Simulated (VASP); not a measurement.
# GaSe (R3m) in VASP: a series of runs

Aim: see how the results for GaSe move with the level of theory and the settings. Levels: PBE, LDA. Tasks: G0W0 quasiparticle levels.

All numbers are computed with VASP 6.6.1; they aren't measurements. Logs are shortened: lines on timing, memory, paths and dates and some standing lists are left out, and cuts for length are marked.

### Step 1. The crystal as given

Symmetry: R3m, No. 160, trigonal system. Conventional cell: a = 3.774 Å, b = 3.774 Å, c = 26.114 Å, α = 90.00°, β = 90.00°, γ = 120.00°. Around Se (site symmetry 3m) lie 3 Ga at 2.47 Å. Around Se (site symmetry 3m) lie 3 Ga at 2.47 Å. Ga (site symmetry 3m) has 1 Ga at 2.44 Å and 3 Se at 2.47 Å as nearest neighbours. Around Ga (site symmetry 3m) lie 1 Ga at 2.44 Å and 3 Se at 2.47 Å.

Measurements of this composition are mostly on another form, of space group No. 187.

### Step 2. G0W0 quasiparticle levels, PBE

Input file POSCAR:

```
GaSe
1.0
    1.8870902652      1.0895120726      8.7046986292
   -1.8870902652      1.0895120726      8.7046986292
    0.0000000000     -2.1790241452      8.7046986292
Se Ga
2 2
Direct
    0.5759746700      0.5759746700      0.5759746700
    0.7576723700      0.7576723700      0.7576723700
    0.9535395200      0.9535395200      0.9535395200
    0.0468134400      0.0468134400      0.0468134400
```

Input file INCAR.step1:

```
SYSTEM = GaSe
PREC = Accurate ; ENCUT = 450
EDIFF = 1E-8 ; ISMEAR = 0
SIGMA = 0.01 ; LREAL = .False.
LASPH = .True. ; NELM = 80
ALGO = Normal ; LWAVE = .True.
LCHARG = .False. ; GGA = PE
```

Input file INCAR.step2:

```
SYSTEM = GaSe
PREC = Accurate ; ENCUT = 450
EDIFF = 1E-8 ; ISMEAR = 0
SIGMA = 0.01 ; LREAL = .False.
LASPH = .True. ; NELM = 1
ALGO = Exact ; LWAVE = .True.
LCHARG = .False. ; GGA = PE
NBANDS = 161 ; LOPTICS = .True.
ISTART = 1
```

Input file INCAR.step3:

```
SYSTEM = GaSe
PREC = Accurate ; ENCUT = 450
EDIFF = 1E-8 ; ISMEAR = 0
SIGMA = 0.01 ; LREAL = .False.
LASPH = .True. ; ALGO = EVGW0
LWAVE = .False. ; LCHARG = .False.
GGA = PE ; NELMGW = 1
NBANDS = 161 ; ENCUTGW = 70
NOMEGA = 50 ; PRECFOCK = Fast
ISTART = 1 ; NBANDSGW = 27
```

Input file KPOINTS:

```
Automatic mesh
0
Gamma
  4 4 4
  0 0 0
```

Potentials or basis: VASP PAW PBE potentials, release 64 (Se_GW, Ga_d_GW).

On the command line:

```console
$ cat potpaw_PBE.64/Se_GW/POTCAR potpaw_PBE.64/Ga_d_GW/POTCAR > POTCAR
$ cp INCAR.step1 INCAR
$ mpirun -np 1 vasp_std > vasp.out
$ cp INCAR.step2 INCAR
$ mpirun -np 1 vasp_std > vasp.out
$ cp INCAR.step3 INCAR
$ mpirun -np 1 vasp_std > vasp.out
```

OUTCAR:

```text
SYSTEM = GaSe
   PREC = Accurate
   ENCUT = 450
   EDIFF = 1E-8
   ISMEAR = 0
   LREAL = .False.
   LASPH = .True.
   GGA = PE
   NELMGW = 1
   ENCUTGW = 70
   PRECFOCK = Fast
   ISTART = 1

 ion  position               nearest neighbor table
   1  0.576  0.576  0.576-   3 2.47   3 2.47   3 2.47
   2  0.758  0.758  0.758-   4 2.47   4 2.47   4 2.47
   3  0.954  0.954  0.954-   4 2.44   1 2.47   1 2.47   1 2.47
   4  0.047  0.047  0.047-   3 2.44   2 2.47   2 2.47   2 2.47

  LATTYP: Found a trigonal (rhomboedric) cell.
 ALAT       =     8.9732895000
 COS(alpha) =     0.9115471185

  Lattice vectors:

 A1 = (   1.8870902652,   1.0895120726,   8.7046986292)
 A2 = (  -1.8870902652,   1.0895120726,   8.7046986292)
 A3 = (   0.0000000000,  -2.1790241452,   8.7046986292)

Analysis of symmetry for initial positions (statically):
=====================================================================
 Subroutine PRICEL returns:
 Original cell was already a primitive cell.

 Routine SETGRP: Setting up the symmetry group for a
 trigonal (rhombohedral) supercell.

 Subroutine GETGRP returns: Found  6 space group operations
 (whereof  6 operations were pure point group operations)
 out of a pool of 12 trial point group operations.

The static configuration has the point symmetry C_3v.

Analysis of symmetry for dynamics (positions and initial velocities):
=====================================================================
 Subroutine PRICEL returns:
 Original cell was already a primitive cell.

 Routine SETGRP: Setting up the symmetry group for a
 trigonal (rhombohedral) supercell.

 Subroutine GETGRP returns: Found  6 space group operations
 (whereof  6 operations were pure point group operations)
 out of a pool of 12 trial point group operations.

The dynamic configuration has the point symmetry C_3v.

 Subroutine INISYM returns: Found  6 space group operations
 (whereof  6 operations are pure point group operations),
 and found     1 'primitive' translations

----------------------------------------------------------------------------------------

                                     Primitive cell

  volume of cell :     107.3816

  direct lattice vectors                    reciprocal lattice vectors
     1.887090265  1.089512073  8.704698629     0.264958179  0.152973676  0.038293495
    -1.887090265  1.089512073  8.704698629    -0.264958179  0.152973676  0.038293495
     0.000000000 -2.179024145  8.704698629     0.000000000 -0.305947352  0.038293495

  length of vectors
     8.973289500  8.973289500  8.973289500     0.308334516  0.308334516  0.308334516

  position of ions in fractional coordinates (direct lattice)
     0.575974670  0.575974670  0.575974670
     0.757672370  0.757672370  0.757672370
     0.953539520  0.953539520  0.953539520
     0.046813440  0.046813440  0.046813440

  ion indices of the primitive-cell ions
   primitive index   ion index
                 1           1
                 2           2
                 3           3
                 4           4

----------------------------------------------------------------------------------------

 KPOINTS: Automatic mesh

Automatic generation of k-mesh.
 Grid dimensions read from file:
 generate k-points for:    4    4    4

 Generating k-lattice:

  Cartesian coordinates                     Fractional coordinates (reciprocal lattice)
     0.066239545  0.038243419  0.009573374     0.250000000  0.000000000  0.000000000
    -0.066239545  0.038243419  0.009573374     0.000000000  0.250000000  0.000000000
     0.000000000 -0.076486838  0.009573374     0.000000000  0.000000000  0.250000000

  Length of vectors
     0.077083629  0.077083629  0.077083629

  Shift w.r.t. Gamma in fractional coordinates (k-lattice)
     0.000000000  0.000000000  0.000000000

 Subroutine IBZKPT returns following result:
 ===========================================

 Found     13 irreducible k-points:

 Following reciprocal coordinates:
            Coordinates               Weight
  0.000000  0.000000  0.000000      1.000000
  0.250000  0.000000  0.000000      6.000000
  0.500000  0.000000  0.000000      3.000000
  0.250000  0.250000  0.000000      6.000000
  0.500000  0.250000  0.000000     12.000000
 -0.250000  0.250000  0.000000      6.000000
  0.500000  0.500000  0.000000      3.000000
  0.250000  0.250000  0.250000      2.000000
  0.500000  0.250000  0.250000      6.000000
 -0.250000  0.250000  0.250000      6.000000
  0.500000  0.500000  0.250000      6.000000
 -0.250000  0.500000  0.250000      6.000000
  0.500000  0.500000  0.500000      1.000000
   k-points           NKPTS =     13   k-points in BZ     NKDIM =     64   number of bands    NBANDS=    161
   number of dos      NEDOS =    301   number of ions     NIONS =      4
   total plane-waves  NPLWV = 262144
   dimension x,y,z NGX =    64 NGY =   64 NGZ =   64
   dimension x,y,z NGXF=   128 NGYF=  128 NGZF=  128
   ions per type =               2   2
   NGX,Y,Z   is equivalent  to a cutoff of  11.86, 11.86, 11.86 a.u.
   NGXF,Y,Z  is equivalent  to a cutoff of  23.71, 23.71, 23.71 a.u.
 SYSTEM =  GaSe
   PREC   = accura    normal or accurate (medium, high low for compatibility)
   ISTART =      1    job   : 0-new  1-cont  2-samecut
   ICHARG =      0    charge: 1-file 2-atom 10-const
   ISPIN  =      1    spin polarized calculation?
   LNONCOLLINEAR =      F non collinear calculations
   LSORBIT =      F    spin-orbit coupling
   LASPH  =      T    aspherical Exc in radial PAW
   ENCUT  =  450.0 eV  33.07 Ry    5.75 a.u.  15.52 15.52 15.52*2*pi/ulx,y,z
   NELM   =     60;   NELMIN=  2; NELMDL=  0     # of ELM steps
   EDIFF  = 0.1E-07   stopping-criterion for ELM
   LREAL  =      F    real-space projection
   EDIFFG = 0.1E-06   stopping-criterion for IOM
   NSW    =      0    number of steps for IOM
   IBRION =     -1    ionic relax: 0-MD 1-quasi-New 2-CG
   NFREE  =      0    steps in history (QN), initial steepest desc. (CG)
   ISIF   =      0    stress and relaxation
   ISYM   =      3    0-nonsym 1-usesym 2-fastsym
   POTIM  = 0.5000    time-step for ionic-motion
   TEBEG  =    0.0;   TEEND  =   0.0 temperature during run
   PSTRESS=    0.0 pullay stress
   NELECT =      38.0000    total number of electrons
   NUPDOWN=      -1.0000    fix difference up-down
   EMIN   =  10.00;   EMAX   =-10.00  energy-range for DOS
   EFERMI =   0.00;   METHOD = LEGACY
   ISMEAR =     0;   SIGMA  =   0.01  broadening in eV -4-tet -1-fermi 0-gaus
   EFERMI_NEDOS =   21; number of points for ismear=-14 and -15
   IALGO  =     38    algorithm
   IMIX   =      4    mixing-type and parameters
     AMIX     =   0.40;   BMIX     =  1.00
     AMIX_MAG =   1.60;   BMIX_MAG =  1.00
  volume/ion in A,a.u.               =      26.85       181.16
  Fermi-wavevector in a.u.,A,eV,Ry     =   1.157958  2.188223 18.243598  1.340867
  Thomas-Fermi vector in A             =   2.294565
   LORBIT       =      0    0 simple, 1 ext, 2 COOP (PROOUT), +10 PAW based schemes
   GGA     = PE    functional components
   LHFCALC =     T    Hartree Fock is set to
   PRECFOCK=fast      Normal, Fast or Accurate (Low or Medium for compatibility)
   ENCUT4O =  -1.0   cutoff for four orbital integrals eV
   NKREDX  =     1    reduce k-point grid by
   NKREDY  =     1    reduce k-point grid by
   NKREDZ  =     1    reduce k-point grid by
   AEXX    =    1.0000 exact exchange contribution
   HFSCREEN=    0.0000 screening length (either q_TF or 0.3 A-1)
   HFSCREENC=   0.0000 screening length for correlation (either q_TF or 0.3 A-1)
   ENCUTFOCK=  -1.0 apply spherical cutoff to Coloumb kernel
   IVDW    =     0    specifies the selected vdW correction
   LEPSILON=     F    determine dielectric tensor
   LRPA    =     F    only Hartree local field effects (RPA)
   LRPAFORCE           =     F    calculate RPA forces
   ENCUTGW             =  70.0    cutoff for response function in eV
   ENCUTGWSOFT         =  56.0    soft cutoff for Coulomb kernel in GW response function in eV
   ENCUTLF             =  -1.0    cutoff for local field effects
   NELMGW              =     1    number of iterations in solving QP/BSE equation
   NELMHF              =     1    number of iterations in the inner HF iteration
   NKREDLFX            =     1    NKREDLFY  =   1   NKREDLFZ  =   1
 non-spin polarized calculation
 Gauss-broadening in eV      SIGMA  =   0.01
  energy-cutoff  :      450.00
  volume of cell :      107.38
 maximum number of plane-waves:      2376
 NGX is ok and might be reduce to    64
  NGX = 36; NGY = 36; NGZ = 36
   NGX = 31   NGY = 31   NGZ = 31
 maximum number of plane-waves:       156
 NGX is ok and might be reduce to    28

 QP shifts <psi_nk| G(iteration)W_0 |psi_nk>: iteration 1
 for sc-GW calculations column KS-energies equals QP-energies in previous step
 and V_xc(KS)=  KS-energies - (<T + V_ion + V_H > + <T+V_H+V_ion>^1  + <V_x>^1)

 k-point   1 :       0.0000    0.0000    0.0000
  band No.  KS-energies  QP-energies   sigma(KS)   V_xc(KS)     V^pw_x(r,r')   Z            occupation Imag(sigma)

      1     -12.5811     -15.8458     -26.2154     -21.4248     -34.6491       0.6815       2.0000       0.2361
      2     -12.4532     -15.8277     -26.6128     -21.6867     -35.0480       0.6850       2.0000       0.2320
      3     -12.4532     -15.8277     -26.6128     -21.6867     -35.0480       0.6850       2.0000       0.2320
      4     -12.3907     -15.7881     -26.7101     -21.7555     -35.1155       0.6857       2.0000       0.2049
      5     -12.3907     -15.7881     -26.7101     -21.7555     -35.1155       0.6857       2.0000       0.2049
      6     -12.3907     -15.7881     -26.7101     -21.7555     -35.1155       0.6857       2.0000       0.2049
[... 19 lines left out ...]
     26       8.9046       8.9902      -7.5552      -7.6643      -3.7053       0.7844       0.0000      -0.1203
     27       9.1483       9.6759      -9.5982     -10.2884      -5.2610       0.7645       0.0000      -0.1633

 k-point   2 :       0.2500    0.0000    0.0000
  band No.  KS-energies  QP-energies   sigma(KS)   V_xc(KS)     V^pw_x(r,r')   Z            occupation Imag(sigma)

      1     -12.6045     -15.6801     -25.5156     -20.9657     -33.9296       0.6760       2.0000       0.2987
      2     -12.5352     -15.8348     -26.3074     -21.4908     -34.7452       0.6851       2.0000       0.2382
      3     -12.5087     -15.5735     -25.3920     -20.8938     -33.7676       0.6813       2.0000       0.3046
      4     -12.4492     -15.8517     -26.6130     -21.6893     -35.0500       0.6911       2.0000       0.2324
      5     -12.4000     -15.7813     -26.6513     -21.7116     -35.0513       0.6845       2.0000       0.2017
      6     -12.3745     -15.7775     -26.7442     -21.7825     -35.1483       0.6859       2.0000       0.1979
[... 332 lines left out ...]
 k-point  13 :       0.5000    0.5000    0.5000
  band No.  KS-energies  QP-energies   sigma(KS)   V_xc(KS)     V^pw_x(r,r')   Z            occupation Imag(sigma)

      1     -12.5810     -15.8637     -26.2239     -21.4307     -34.6580       0.6849       2.0000       0.2354
      2     -12.4532     -15.8439     -26.6124     -21.6867     -35.0474       0.6884       2.0000       0.2319
      3     -12.4532     -15.8439     -26.6124     -21.6867     -35.0474       0.6884       2.0000       0.2319
      4     -12.3907     -15.8061     -26.7096     -21.7555     -35.1151       0.6894       2.0000       0.2049
      5     -12.3907     -15.8061     -26.7096     -21.7555     -35.1151       0.6894       2.0000       0.2049
      6     -12.3907     -15.8061     -26.7096     -21.7555     -35.1151       0.6894       2.0000       0.2049
[... 19 lines left out ...]
     26       8.3313       8.5313      -8.1131      -8.3694      -4.0921       0.7802       0.0000      -0.1128
     27      10.3065      10.7025      -8.7601      -9.2828      -4.3208       0.7577       0.0000      -0.2197
```

Wall time 55 min (1 thread of Intel Xeon 6975P-C (Granite Rapids), shared host); peak memory 1.8 GiB.

Results:

| Quantity | Value |
| --- | --- |
| Band gap on the k mesh, mean-field level | 1.32 eV, direct |
| Quasiparticle gap | 2.35 eV |
| Least direct quasiparticle gap | 2.35 eV |

Caveat: the k mesh is coarse (spacing up to 0.48 Å⁻¹), so the values aren't converged; bands, screening cutoff and mesh are small and nothing is extrapolated, so the quasiparticle values aren't converged. A k mesh can miss the band edges.

[end of part 1 of 2]
